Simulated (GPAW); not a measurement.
GaP:

```
Ga P
1.0
     3.84172    0.00000    0.00000
    -1.92086    3.32703    0.00000
     0.00000    0.00000    6.33293
Ga P
2 2
Direct
  0.33333 0.66667 0.00005
  0.66667 0.33333 0.50005
  0.33333 0.66667 0.37395
  0.66667 0.33333 0.87395
```

Measurements of this composition are mostly on another form, of space group No. 216.

Base run:

```yaml
Program: GPAW 26.7.0
Functional: OLYP
Potentials_or_basis: PAW data sets generated in the run's folder for this functional
Cutoff: 600 eV
Basis: pw
k_mesh: 6 × 6 × 3
Occupations: fermi-dirac, width 0.05 eV
Spin: spin-orbit coupling, no magnetisation
```

Its results: band gap on the k mesh 1.62 eV, direct; largest force 0.004 eV/Å.

The run is repeated on the same cell with these changes: functional from OLYP to optB88-vdW; potentials or basis from PAW data sets generated in the run's folder for this functional to GPAW PAW data sets (gpaw-data 1.2.1). What comes out?

Band gap on the k mesh 1.39 eV, direct; largest force 0.027 eV/Å.

Caveats: spin-orbit coupling was added after a scalar SCF, so levels and gaps hold it while energy, forces, pressure and moments don't; this program's spin-orbit splittings come out too wide for heavy elements; with rounded positions the older calculator's symmetry can spoil forces and stress (some runs); the PAW data sets were made with another functional, which shifts forces and pressure a little (some runs).

Wall times with 4 atoms in the input: optB88-vdW band structure, 77 s; OLYP band structure, 81 s. They ran on one thread of Arm Neoverse V1. The times give a sense of scale, and aren't a controlled comparison. The hosts were shared, so the times are rough.
